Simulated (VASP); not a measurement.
# GeSe (Pnma) in VASP: a series of runs, part 2 of 2

VASP 6.6.1.

**4. Single point, PBE**

File INCAR:

```
PREC = Accurate
ENCUT = 520
EDIFF = 1E-6
ISMEAR = 0
SIGMA = 0.012
LREAL = F
LASPH = T
NELM = 60
ALGO = Fast
ISIF = 2
LWAVE = F
LCHARG = T
GGA = PE
LELF = T
LVHAR = T
```

File KPOINTS:

```
Automatic mesh
0
Gamma
  3 7 6
```

File POSCAR:

```
GeSe
1.0
   10.7900000000      0.0000000000      0.0000000000
    0.0000000000      3.8200000000      0.0000000000
    0.0000000000      0.0000000000      4.3800000000
Se Ge
4 4
Direct
    0.1480000000      0.2500000000      0.5030000000
    0.6480000000      0.2500000000      0.9970000000
    0.3520000000      0.7500000000      0.0030000000
    0.8520000000      0.7500000000      0.4970000000
    0.8790000000      0.2500000000      0.1060000000
    0.3790000000      0.2500000000      0.3940000000
    0.6210000000      0.7500000000      0.6060000000
    0.1210000000      0.7500000000      0.8940000000
```

Potentials or basis: VASP PAW PBE potentials, release 64 (Se, Ge_d).

On the command line:

```
> cat potpaw_PBE.64/Se/POTCAR potpaw_PBE.64/Ge_d/POTCAR > POTCAR
> mpirun -np 1 vasp_std > vasp.out
```

OUTCAR:

```text
PREC = Accurate
   ENCUT = 520
   EDIFF = 1E-6
   ISMEAR = 0
   LREAL = F
   LASPH = T
   NELM = 60
   ISIF = 2
   GGA = PE

 ion  position               nearest neighbor table
   1  0.148  0.250  0.503-   6 2.54   8 2.58   8 2.58
   2  0.648  0.250  0.997-   5 2.54   7 2.58   7 2.58
   3  0.352  0.750  0.003-   8 2.54   6 2.58   6 2.58
   4  0.852  0.750  0.497-   7 2.54   5 2.58   5 2.58
   5  0.879  0.250  0.106-   2 2.54   4 2.58   4 2.58
   6  0.379  0.250  0.394-   1 2.54   3 2.58   3 2.58
   7  0.621  0.750  0.606-   4 2.54   2 2.58   2 2.58
   8  0.121  0.750  0.894-   3 2.54   1 2.58   1 2.58

  LATTYP: Found a simple orthorhombic cell.
 ALAT       =     3.8200000000
 B/A-ratio  =     1.1465968586
 C/A-ratio  =     2.8246073298

  Lattice vectors:

 A1 = (   0.0000000000,   3.8200000000,   0.0000000000)
 A2 = (   0.0000000000,   0.0000000000,   4.3800000000)
 A3 = (  10.7900000000,   0.0000000000,   0.0000000000)

Analysis of symmetry for initial positions (statically):
=====================================================================
 Subroutine PRICEL returns:
 Original cell was already a primitive cell.

 Routine SETGRP: Setting up the symmetry group for a
 simple orthorhombic supercell.

 Subroutine GETGRP returns: Found  8 space group operations
 (whereof  2 operations were pure point group operations)
 out of a pool of  8 trial point group operations.

The static configuration has the point symmetry S_2 .
 The point group associated with its full space group is D_2h.

Analysis of symmetry for dynamics (positions and initial velocities):
=====================================================================
 Subroutine PRICEL returns:
 Original cell was already a primitive cell.

 Routine SETGRP: Setting up the symmetry group for a
 simple orthorhombic supercell.

 Subroutine GETGRP returns: Found  8 space group operations
 (whereof  2 operations were pure point group operations)
 out of a pool of  8 trial point group operations.

The dynamic configuration has the point symmetry S_2 .
 The point group associated with its full space group is D_2h.

 Subroutine INISYM returns: Found  8 space group operations
 (whereof  2 operations are pure point group operations),
 and found     1 'primitive' translations

----------------------------------------------------------------------------------------

                                     Primitive cell

  volume of cell :     180.5340

  direct lattice vectors                    reciprocal lattice vectors
    10.790000000  0.000000000  0.000000000     0.092678406  0.000000000  0.000000000
     0.000000000  3.820000000  0.000000000     0.000000000  0.261780105  0.000000000
     0.000000000  0.000000000  4.380000000     0.000000000  0.000000000  0.228310502

  length of vectors
    10.790000000  3.820000000  4.380000000     0.092678406  0.261780105  0.228310502

  position of ions in fractional coordinates (direct lattice)
     0.148000000  0.250000000  0.503000000
     0.648000000  0.250000000  0.997000000
[... 47 lines left out ...]
  0.333333  0.000000  0.000000      2.000000
  0.000000  0.142857  0.000000      2.000000
  0.333333  0.142857  0.000000      4.000000
  0.000000  0.285714  0.000000      2.000000
  0.333333  0.285714  0.000000      4.000000
[... 16 lines left out ...]
  0.000000  0.428571  0.333333      4.000000
  0.333333  0.428571  0.333333      8.000000
 [... further k-points ...]
   k-points           NKPTS =     32   k-points in BZ     NKDIM =     32   number of bands    NBANDS=     48
   number of dos      NEDOS =    301   number of ions     NIONS =      8
   total plane-waves  NPLWV =  80640
   dimension x,y,z NGX =    80 NGY =   28 NGZ =   36
   dimension x,y,z NGXF=   160 NGYF=   56 NGZF=   72
   ions per type =               4   4
   NGX,Y,Z   is equivalent  to a cutoff of  12.33, 12.19, 13.66 a.u.
   NGXF,Y,Z  is equivalent  to a cutoff of  24.65, 24.37, 27.33 a.u.
 SYSTEM =  unknown system
   PREC   = accura    normal or accurate (medium, high low for compatibility)
   ISTART =      0    job   : 0-new  1-cont  2-samecut
   ICHARG =      2    charge: 1-file 2-atom 10-const
   ISPIN  =      1    spin polarized calculation?
   LNONCOLLINEAR =      F non collinear calculations
   LSORBIT =      F    spin-orbit coupling
   LASPH  =      T    aspherical Exc in radial PAW
   ENCUT  =  520.0 eV  38.22 Ry    6.18 a.u.  20.06  7.10  8.14*2*pi/ulx,y,z
   NELM   =     60;   NELMIN=  2; NELMDL= -5     # of ELM steps
   EDIFF  = 0.1E-05   stopping-criterion for ELM
   LREAL  =      F    real-space projection
   EDIFFG = 0.1E-04   stopping-criterion for IOM
   NSW    =      0    number of steps for IOM
   IBRION =     -1    ionic relax: 0-MD 1-quasi-New 2-CG
   NFREE  =      0    steps in history (QN), initial steepest desc. (CG)
   ISIF   =      2    stress and relaxation
   ISYM   =      2    0-nonsym 1-usesym 2-fastsym
   POTIM  = 0.5000    time-step for ionic-motion
   TEBEG  =    0.0;   TEEND  =   0.0 temperature during run
   PSTRESS=    0.0 pullay stress
   NELECT =      80.0000    total number of electrons
   NUPDOWN=      -1.0000    fix difference up-down
   EMIN   =  10.00;   EMAX   =-10.00  energy-range for DOS
   EFERMI =   0.00;   METHOD = LEGACY
   ISMEAR =     0;   SIGMA  =   0.01  broadening in eV -4-tet -1-fermi 0-gaus
   EFERMI_NEDOS =   21; number of points for ismear=-14 and -15
   IALGO  =     68    algorithm
   IMIX   =      4    mixing-type and parameters
     AMIX     =   0.40;   BMIX     =  1.00
     AMIX_MAG =   1.60;   BMIX_MAG =  1.00
  volume/ion in A,a.u.               =      22.57       152.29
  Fermi-wavevector in a.u.,A,eV,Ry     =   1.248107  2.358580 21.194766  1.557771
  Thomas-Fermi vector in A             =   2.382209
   LORBIT       =      0    0 simple, 1 ext, 2 COOP (PROOUT), +10 PAW based schemes
   GGA     = PE    functional components
   LHFCALC =     F    Hartree Fock is set to
   AEXX    =    0.0000 exact exchange contribution
   IVDW    =     0    specifies the selected vdW correction
   LEPSILON=     F    determine dielectric tensor
   LRPA    =     F    only Hartree local field effects (RPA)
 non-spin polarized calculation
 RMM-DIIS sequential band-by-band and
 Gauss-broadening in eV      SIGMA  =   0.01
  energy-cutoff  :      520.00
  volume of cell :      180.53
 maximum number of plane-waves:      4878
   NGX = 41   NGY = 15   NGZ = 17

 number of electron      80.0000021 magnetization

 Free energy of the ion-electron system (eV)
  ---------------------------------------------------
  ext. energy  EPLUGINS =         0.00000000
  ---------------------------------------------------
  free energy    TOTEN  =       -33.74799528 eV

  energy without entropy =      -33.74799528  energy(sigma->0) =      -33.74799528

 E-fermi :   4.6021     XC(G=0): -10.0199

 val. band max:        4.5478067634   @ k =   0.0000   0.0000   0.3333
 cond. band min:       5.1775159483   @ k =   0.0000   0.0000   0.0000
 fundamental gap:      0.6297091849
 Fermi energy:         4.6020553548

 k-point     1 :       0.0000    0.0000    0.0000
  band No.  band energies     occupation
      1     -20.0324      2.00000
      2     -20.0298      2.00000
      3     -20.0289      2.00000
      4     -20.0276      2.00000
      5     -20.0273      2.00000
      6     -20.0271      2.00000
[... 1213 lines left out ...]
     47       8.7993      0.00000
     48       8.9677      0.00000

 [... further k-points ...]

------------------------ aborting loop because EDIFF is reached ----------------------------------------

  FORCE on cell =-STRESS in cart. coord.  units (eV):
  Direction    XX          YY          ZZ          XY          YZ          ZX
  --------------------------------------------------------------------------------------
  -------------------------------------------------------------------------------------
  Total        4.4380950      3.6892289      3.0069113      0.0000000      0.0000000      0.0000000
  in kB       39.3865792     32.7406477     26.6853118      0.0000000      0.0000000      0.0000000
  external PRESSURE =      32.9375129 kB  Pullay stress =       0.0000000 kB

 VOLUME and BASIS-vectors are now :
 -----------------------------------------------------------------------------
  energy-cutoff  :      520.00
  volume of cell :      180.53
      direct lattice vectors                 reciprocal lattice vectors
    10.790000000  0.000000000  0.000000000     0.092678406  0.000000000  0.000000000
     0.000000000  3.820000000  0.000000000     0.000000000  0.261780105  0.000000000
     0.000000000  0.000000000  4.380000000     0.000000000  0.000000000  0.228310502

 POSITION                                       TOTAL-FORCE (eV/Angst)
 -----------------------------------------------------------------------------------
      1.59692      0.95500      2.20314        -0.260570      0.000000     -0.040514
      6.99192      0.95500      4.36686        -0.260570     -0.000000      0.040514
      3.79808      2.86500      0.01314         0.260570     -0.000000     -0.040514
      9.19308      2.86500      2.17686         0.260570     -0.000000      0.040514
      9.48441      0.95500      0.46428         0.213189     -0.000000     -0.040434
      4.08941      0.95500      1.72572         0.213189      0.000000      0.040434
      6.70059      2.86500      2.65428        -0.213189     -0.000000     -0.040434
      1.30559      2.86500      3.91572        -0.213189      0.000000      0.040434
 -----------------------------------------------------------------------------------
    total drift:                               -0.000000     -0.000000      0.000000

  FREE ENERGIE OF THE ION-ELECTRON SYSTEM (eV)
  ---------------------------------------------------
  free  energy   TOTEN  =       -33.7479952761 eV

  energy  without entropy=      -33.7479952761  energy(sigma->0) =      -33.74799528
```

Run time: 2.6 min. Hardware: 1 thread of Intel Xeon 6975P-C (Granite Rapids), shared host; peak memory 0.38 GiB.

What came out:

```yaml
Free_energy: -33.7480 eV
Pressure: 3.3 GPa
Largest_force: 0.264 eV/Å
Band_gap_on_the_k_mesh: 0.63 eV, indirect (least direct gap 0.73 eV)
```

Forces on the atoms (eV/Å):
```
Se  -0.261  0.000 -0.041
Se  -0.261  0.000  0.041
Se   0.261  0.000 -0.041
Se   0.261  0.000  0.041
Ge   0.213  0.000 -0.040
Ge   0.213  0.000  0.040
Ge  -0.213  0.000 -0.040
Ge  -0.213  0.000  0.040
```

Caveat: an odd mesh through Γ misses points on the zone boundary, where band edges often lie.
